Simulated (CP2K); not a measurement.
# AlP (F-43m) in CP2K: notebook

Runs on AlP. Level: PBE. Tasks: band structure.

Program: CP2K 2026.2. These are calculated values, not measurements. Logs are shortened: lines on timing, memory, paths and dates and some standing lists are left out, and cuts for length are marked.

**What was measured.**

From a printed reference work, data compilation, for a bulk crystal of AlP at 4.2 K: band gap 2.505 eV (indirect).

The results are compared with them further down.

## (1) The structure

The structure is cubic, space group F-43m (No. 216). Conventional cell: a = 5.451 Å, b = 5.451 Å, c = 5.451 Å, α = 90.00°, β = 90.00°, γ = 90.00°. P (site symmetry -43m) is surrounded by 4 Al at 2.36 Å. Around Al (site symmetry -43m) lie 4 P at 2.36 Å.

## (2) Band structure, PBE

Input file alp_bands.inp:

```
&GLOBAL
  PROJECT alp_bands
  RUN_TYPE ENERGY_FORCE
  PRINT_LEVEL LOW
&END GLOBAL
&FORCE_EVAL
  METHOD QS
  STRESS_TENSOR ANALYTICAL
  &DFT
    BASIS_SET_FILE_NAME BASIS_MOLOPT
    BASIS_SET_FILE_NAME BASIS_MOLOPT_UCL
    POTENTIAL_FILE_NAME GTH_POTENTIALS
    &MGRID
      CUTOFF 450
      REL_CUTOFF 60
      NGRIDS 5
    &END MGRID
    &QS
      METHOD GPW
      EPS_DEFAULT 1.0E-9
    &END QS
    &KPOINTS
      SCHEME MONKHORST-PACK 8 8 8
      GAMMA_CENTERED T
      SYMMETRY T
      SYMMETRY_BACKEND SPGLIB
    &END KPOINTS
    &SCF
      SCF_GUESS ATOMIC
      EPS_SCF 1.0E-6
      MAX_SCF 100
      ADDED_MOS 10
      CHOLESKY OFF
      EPS_EIGVAL 1.0E-7
      &DIAGONALIZATION ON
        ALGORITHM STANDARD
      &END DIAGONALIZATION
      &MIXING ON
        METHOD BROYDEN_MIXING
        ALPHA 0.4
        BETA 1.5
        NBUFFER 8
      &END MIXING
      &SMEAR ON
        METHOD FERMI_DIRAC
        ELECTRONIC_TEMPERATURE [K] 580.226
      &END SMEAR
    &END SCF
    &XC
      &XC_FUNCTIONAL
        &GGA_X_PBE
        &END GGA_X_PBE
        &GGA_C_PBE
        &END GGA_C_PBE
      &END XC_FUNCTIONAL
    &END XC
    &PRINT
      &KPOINTS ON
      &END KPOINTS
      &MULLIKEN ON
      &END MULLIKEN
      &MO ON
        ENERGIES T
        OCCUPATION_NUMBERS T
        &EACH
          QS_SCF 0
        &END EACH
        ADD_LAST NUMERIC
      &END MO
      &BAND_STRUCTURE
        FILE_NAME bands.bs
        ADDED_MOS 4
        &KPOINT_SET
          UNITS B_VECTOR
          NPOINTS 6
          SPECIAL_POINT GAMMA 0.00000000 0.00000000 0.00000000
          SPECIAL_POINT X 0.50000000 0.00000000 0.50000000
          SPECIAL_POINT W 0.50000000 0.25000000 0.75000000
          SPECIAL_POINT K 0.37500000 0.37500000 0.75000000
          SPECIAL_POINT GAMMA 0.00000000 0.00000000 0.00000000
          SPECIAL_POINT L 0.50000000 0.50000000 0.50000000
          SPECIAL_POINT U 0.62500000 0.25000000 0.62500000
          SPECIAL_POINT W 0.50000000 0.25000000 0.75000000
          SPECIAL_POINT L 0.50000000 0.50000000 0.50000000
          SPECIAL_POINT K 0.37500000 0.37500000 0.75000000
        &END KPOINT_SET
        &KPOINT_SET
          UNITS B_VECTOR
          NPOINTS 6
          SPECIAL_POINT U 0.62500000 0.25000000 0.62500000
          SPECIAL_POINT X 0.50000000 0.00000000 0.50000000
        &END KPOINT_SET
      &END BAND_STRUCTURE
    &END PRINT
  &END DFT
  &SUBSYS
    &CELL
      A 3.8544390642 0.0000000000 0.0000000000
      B 1.9272195321 3.3380421470 0.0000000000
      C 1.9272195321 1.1126807157 3.1471363174
      PERIODIC XYZ
    &END CELL
    &COORD
      SCALED
      P   0.7500000000 0.7500000000 0.7500000000
      Al  0.0000000000 0.0000000000 0.0000000000
    &END COORD
    &KIND P
      BASIS_SET TZVP-MOLOPT-GTH-q5
      POTENTIAL GTH-PBE-q5
    &END KIND
    &KIND Al
      BASIS_SET TZVP-MOLOPT-SR-GTH-q3
      POTENTIAL GTH-PBE-q3
    &END KIND
    &PRINT
      &ATOMIC_COORDINATES ON
      &END ATOMIC_COORDINATES
      &CELL ON
      &END CELL
      &SYMMETRY ON
      &END SYMMETRY
    &END PRINT
  &END SUBSYS
  &PRINT
    &FORCES ON
    &END FORCES
    &STRESS_TENSOR ON
    &END STRESS_TENSOR
  &END PRINT
&END FORCE_EVAL
```

Potentials or basis: GTH_POTENTIALS P GTH-PBE-q5, Al GTH-PBE-q3; TZVP-MOLOPT-GTH, TZVP-MOLOPT-SR-GTH basis.

Command:

```sh
$ OMP_NUM_THREADS=1 cp2k.psmp -i alp_bands.inp -o alp_bands.out
```

alp_bands.out:

```text

 CP2K| version string:                                       CP2K version 2026.2
 CP2K| Input file name                                             alp_bands.inp

 GLOBAL| Force Environment number                                              1
 GLOBAL| Basis set file name                                        BASIS_MOLOPT
 GLOBAL| Potential file name                                      GTH_POTENTIALS
 GLOBAL| MM Potential file name                                     MM_POTENTIAL
 GLOBAL| Coordinate file name                                      __STD_INPUT__
 GLOBAL| Method name                                                        CP2K
 GLOBAL| Project name                                                  alp_bands
 GLOBAL| Run type                                                   ENERGY_FORCE
 GLOBAL| FFT library                                                       FFTW3
[... 6 lines left out ...]
 GLOBAL| Total number of message passing processes                             1
 GLOBAL| Number of threads for this process                                    1
 GLOBAL| CPU model name                                                  UNKNOWN

 CELL| Volume [angstrom^3]:                                            40.491937
 CELL| Vector a [angstrom]:       3.854     0.000     0.000   |a| =     3.854439
 CELL| Vector b [angstrom]:       1.927     3.338     0.000   |b| =     3.854439
 CELL| Vector c [angstrom]:       1.927     1.113     3.147   |c| =     3.854439
 CELL| Angle (b,c), alpha [degree]:                                    60.000000
 CELL| Angle (a,c), beta  [degree]:                                    60.000000
 CELL| Angle (a,b), gamma [degree]:                                    60.000000
 CELL| Numerically orthorhombic:                                              NO
 CELL| Periodicity                                                           XYZ

 CELL_REF| Volume [angstrom^3]:                                        40.491937
 CELL_REF| Vector a [angstrom     3.854     0.000     0.000   |a| =     3.854439
 CELL_REF| Vector b [angstrom     1.927     3.338     0.000   |b| =     3.854439
 CELL_REF| Vector c [angstrom     1.927     1.113     3.147   |c| =     3.854439
 CELL_REF| Angle (b,c), alpha [degree]:                                60.000000
 CELL_REF| Angle (a,c), beta  [degree]:                                60.000000
 CELL_REF| Angle (a,b), gamma [degree]:                                60.000000
 CELL_REF| Numerically orthorhombic:                                          NO
 CELL_REF| Periodicity                                                       XYZ
[... 9 lines left out ...]
 TOTAL NUMBERS AND MAXIMUM NUMBERS

  Total number of            - Atomic kinds:                                   2
                             - Atoms:                                          2
                             - Shell sets:                                     2
                             - Shells:                                        14
                             - Primitive Cartesian functions:                 10
[... 140 lines left out ...]
 MO|      5               0.261743               7.122401               0.000000
 MO|      6               0.339896               9.249040               0.000000
 MO|      7               0.339899               9.249113               0.000000
 MO|      8               0.467444              12.719794               0.000000
 MO|      9               0.567413              15.440080               0.000000
 MO|     10               0.567413              15.440083               0.000000
 MO|     11               0.613467              16.693273               0.000000
 MO|     12               0.756977              20.598401               0.000000
 MO|     13               0.767731              20.891033               0.000000
[... 259 lines left out ...]
 MO|      4               0.103858               2.826111               2.000000
 MO|      5               0.300091               8.165882               0.000000
 MO|      6               0.333415               9.072689               0.000000
 MO|      7               0.383479              10.434992               0.000000
 MO|      8               0.422658              11.501099               0.000000
 MO|      9               0.536912              14.610112               0.000000
 MO|     10               0.605378              16.473174               0.000000
 MO|     11               0.688419              18.732834               0.000000
 MO|     12               0.738433              20.093785               0.000000
 MO|     13               0.789485              21.482979               0.000000
 MO|     14               0.847518              23.062149               0.000000
 MO| Sum:                                                               8.000000
 MO| E(Fermi):            0.181832 a.u.          4.947894 eV
 MO| Band gap:            0.196233 a.u.          5.339772 eV

 [... the levels of further k-points ...]

 !-----------------------------------------------------------------------------!
                     Mulliken Population Analysis

 #  Atom  Element  Kind  Atomic population                           Net charge
       1     P        1          5.379396                             -0.379396
       2     Al       2          2.620604                              0.379396
 # Total charge                              8.000000                  0.000000

 !-----------------------------------------------------------------------------!

 KPOINTS| Band Structure Calculation
 KPOINTS| Number of k-point sets                                               2
 KPOINTS| Number of added MOs/bands                                            4
 KPOINTS| Number of k-points in set    1                                      55
 KPOINTS| In units of b-vector [2pi/Bohr]
 KPOINTS| Special point     1       GAMMA     0.000000     0.000000     0.000000
 KPOINTS| Special point     2           X     0.500000     0.000000     0.500000
 KPOINTS| Special point     3           W     0.500000     0.250000     0.750000
 KPOINTS| Special point     4           K     0.375000     0.375000     0.750000
 KPOINTS| Special point     5       GAMMA     0.000000     0.000000     0.000000
 KPOINTS| Special point     6           L     0.500000     0.500000     0.500000
 KPOINTS| Special point     7           U     0.625000     0.250000     0.625000
 KPOINTS| Special point     8           W     0.500000     0.250000     0.750000
 KPOINTS| Special point     9           L     0.500000     0.500000     0.500000
 KPOINTS| Special point    10           K     0.375000     0.375000     0.750000
 KPOINTS| Number of k-points in set    2                                       7
 KPOINTS| In units of b-vector [2pi/Bohr]
 KPOINTS| Special point     1           U     0.625000     0.250000     0.625000
 KPOINTS| Special point     2           X     0.500000     0.000000     0.500000

 ENERGY| Total FORCE_EVAL ( QS ) energy [hartree]             -8.710446380522992

 FORCES| Atomic forces [hartree/bohr]
 FORCES|   Atom     x               y               z               |f|
 FORCES|      1 -9.57856614E-11  5.37190733E-08  1.67919353E-07   1.76302742E-07
 FORCES|      2 -1.41218915E-10 -5.38559845E-08 -1.68016225E-07   1.76436785E-07
 FORCES| Sum    -2.37004577E-10 -1.36911153E-10 -9.68726801E-11
 FORCES| Total atomic force                                       2.90344880E-10

 STRESS| Analytical stress tensor [bar]
 STRESS|                        x                   y                   z
 STRESS|      x        2.56984644426E+04   1.28206045026E-02  -1.10602529135E-03
 STRESS|      y        1.28206045026E-02   2.56962139984E+04   1.76886727865E-01
 STRESS|      z       -1.10602529135E-03   1.76886727865E-01   2.56939902973E+04
 STRESS| 1/3 Trace                                             2.56962229128E+04
 STRESS| Determinant                                           1.69671097854E+13

 STRESS| Eigenvectors and eigenvalues of the analytical stress tensor [bar]
 STRESS|                        1                   2                   3
 STRESS| Eigenvalues   2.56939763136E+04   2.56962279091E+04   2.56984645156E+04
 STRESS|      x           0.000470780553     -0.005675461912      0.999983783617
 STRESS|      y          -0.078805836117      0.996873717267      0.005694911419
 STRESS|      z           0.996889872834      0.078807239224     -0.000022049239
```

Wall time 18 s (1 thread of Arm Neoverse V1, shared host); peak memory 0.26 GiB.

Results:

| Item | Value |
| --- | --- |
| Free energy | -237.0233 eV |
| Pressure | 2.6 GPa |
| Band gap on the k mesh | 1.63 eV, indirect (least direct gap 3.33 eV) |
| Band gap along the path | 1.63 eV, indirect (least direct gap 3.33 eV) |
| Mulliken charges | P -0.38; Al +0.38 e |

Levels at the corners of the path, in eV from the valence-band top:
```tsv
point	band 1	band 2	band 3	band 4	band 5	band 6	band 7	band 8	band 9
Γ	-11.54	0.00	0.00	0.00	3.33	4.61	4.61	4.61	10.24
X	-9.19	-5.33	-2.11	-2.11	1.63	2.52	11.20	11.20	12.64
W	-9.14	-4.93	-3.19	-2.82	4.42	6.04	6.50	6.62	11.49
K	-9.22	-5.04	-3.44	-1.73	2.49	5.27	8.82	9.11	9.58
Γ	-11.54	0.00	0.00	0.00	3.33	4.61	4.61	4.61	10.24
L	-9.85	-5.55	-0.76	-0.76	2.86	4.98	4.98	8.98	12.91
U	-9.22	-5.04	-3.44	-1.73	2.49	5.27	8.82	9.11	9.58
W	-9.14	-4.93	-3.19	-2.82	4.42	6.04	6.50	6.62	11.49
L	-9.85	-5.55	-0.76	-0.76	2.86	4.98	4.98	8.98	12.91
K	-9.22	-5.04	-3.44	-1.73	2.49	5.27	8.82	9.11	9.58
U	-9.22	-5.04	-3.44	-1.73	2.49	5.27	8.82	9.11	9.58
X	-9.19	-5.33	-2.11	-2.11	1.63	2.52	11.20	11.20	12.64
```

Caveat: Mulliken charges move with the basis; the basis of atomic orbitals isn't converged, which shifts pressures, moduli and gaps.

## (3) Band structure, PBE

alp_bands.inp: that of step 2 with these lines changed.

```diff
@@ -9,5 +9,4 @@
   &DFT
-    BASIS_SET_FILE_NAME BASIS_MOLOPT
-    BASIS_SET_FILE_NAME BASIS_MOLOPT_UCL
-    POTENTIAL_FILE_NAME GTH_POTENTIALS
+    BASIS_SET_FILE_NAME BASIS_MOLOPT_UZH
+    POTENTIAL_FILE_NAME POTENTIAL_UZH
     &MGRID
@@ -108,3 +107,3 @@
     &KIND P
-      BASIS_SET TZVP-MOLOPT-GTH-q5
+      BASIS_SET TZVP-MOLOPT-PBE-GTH-q5
       POTENTIAL GTH-PBE-q5
@@ -112,3 +111,3 @@
     &KIND Al
-      BASIS_SET TZVP-MOLOPT-SR-GTH-q3
+      BASIS_SET TZVP-MOLOPT-PBE-GTH-q3
       POTENTIAL GTH-PBE-q3
```

Potentials or basis: POTENTIAL_UZH P GTH-PBE-q5, Al GTH-PBE-q3; TZVP-MOLOPT-PBE-GTH basis.

Command:

```sh
$ OMP_NUM_THREADS=1 cp2k.psmp -i alp_bands.inp -o alp_bands.out
```

alp_bands.out:

```text

 CP2K| version string:                                       CP2K version 2026.2
 CP2K| Input file name                                             alp_bands.inp

 GLOBAL| Force Environment number                                              1
 GLOBAL| Basis set file name                                    BASIS_MOLOPT_UZH
 GLOBAL| Potential file name                                       POTENTIAL_UZH
 GLOBAL| MM Potential file name                                     MM_POTENTIAL
 GLOBAL| Coordinate file name                                      __STD_INPUT__
 GLOBAL| Method name                                                        CP2K
 GLOBAL| Project name                                                  alp_bands
 GLOBAL| Run type                                                   ENERGY_FORCE
 GLOBAL| FFT library                                                       FFTW3
[... 6 lines left out ...]
 GLOBAL| Total number of message passing processes                             1
 GLOBAL| Number of threads for this process                                    1
 GLOBAL| CPU model name                                                  UNKNOWN

[... 484 lines left out ...]
 KPOINTS| Special point    10           K     0.375000     0.375000     0.750000
 KPOINTS| Number of k-points in set    2                                       7
 KPOINTS| In units of b-vector [2pi/Bohr]
 KPOINTS| Special point     1           U     0.625000     0.250000     0.625000
 KPOINTS| Special point     2           X     0.500000     0.000000     0.500000

 ENERGY| Total FORCE_EVAL ( QS ) energy [hartree]             -8.707607111789859

 FORCES| Atomic forces [hartree/bohr]
 FORCES|   Atom     x               y               z               |f|
 FORCES|      1  1.62193480E-09  4.73858765E-08  9.48291988E-08   1.06021832E-07
 FORCES|      2 -2.27573452E-09 -4.77633528E-08 -9.50960510E-08   1.06441419E-07
 FORCES| Sum    -6.53799719E-10 -3.77476250E-10 -2.66852147E-10
 FORCES| Total atomic force                                       8.00719963E-10

 STRESS| Analytical stress tensor [bar]
 STRESS|                        x                   y                   z
 STRESS|      x        2.77588162439E+04   9.43865199699E-03   3.90046007684E-02
 STRESS|      y        9.43865199699E-03   2.77577406409E+04  -9.54291443457E-01
 STRESS|      z        3.90046007684E-02  -9.54291443457E-01   2.77590641270E+04
 STRESS| 1/3 Trace                                             2.77585403372E+04
 STRESS| Determinant                                           2.13889701889E+13

 STRESS| Eigenvectors and eigenvalues of the analytical stress tensor [bar]
 STRESS|                        1                   2                   3
 STRESS| Eigenvalues   2.77572406577E+04   2.77588154710E+04   2.77595648830E+04
 STRESS|      x          -0.016790054552      0.999046736057      0.040295325321
 STRESS|      y           0.885730575815      0.033559586632     -0.462984990265
 STRESS|      z           0.463895937829     -0.027917258455      0.885449708084
```

Wall time 24 s (1 thread of Arm Neoverse V1, shared host); peak memory 0.27 GiB.

What came out:

- Free energy: -236.9460 eV
- Pressure: 2.8 GPa
- Band gap on the k mesh: 1.64 eV, indirect (least direct gap 3.35 eV)
- Band gap along the path: 1.64 eV, indirect (least direct gap 3.35 eV)
- Mulliken charges: P -0.57; Al +0.57 e

Levels at the corners of the path, in eV from the valence-band top:
| point | band 2 | band 3 | band 4 | band 5 | band 6 | band 7 |
| --- | --- | --- | --- | --- | --- | --- |
| Γ | 0.00 | 0.00 | 0.00 | 3.35 | 4.62 | 4.62 |
| X | -5.34 | -2.11 | -2.11 | 1.64 | 2.63 | 11.21 |
| W | -4.94 | -3.19 | -2.83 | 4.48 | 6.10 | 6.71 |
| K | -5.05 | -3.44 | -1.74 | 2.55 | 5.40 | 8.92 |
| Γ | 0.00 | 0.00 | 0.00 | 3.35 | 4.62 | 4.62 |
| L | -5.56 | -0.77 | -0.77 | 2.89 | 5.13 | 5.13 |
| U | -5.05 | -3.44 | -1.74 | 2.55 | 5.40 | 8.92 |
| W | -4.94 | -3.19 | -2.83 | 4.48 | 6.10 | 6.71 |
| L | -5.56 | -0.77 | -0.77 | 2.89 | 5.13 | 5.13 |
| K | -5.05 | -3.44 | -1.74 | 2.55 | 5.40 | 8.92 |
| U | -5.05 | -3.44 | -1.74 | 2.55 | 5.40 | 8.92 |
| X | -5.34 | -2.11 | -2.11 | 1.64 | 2.63 | 11.21 |

Caveat: Mulliken charges move with the basis; the basis of atomic orbitals isn't converged, which shifts pressures, moduli and gaps.

(Part 1 of 3 ends here.)
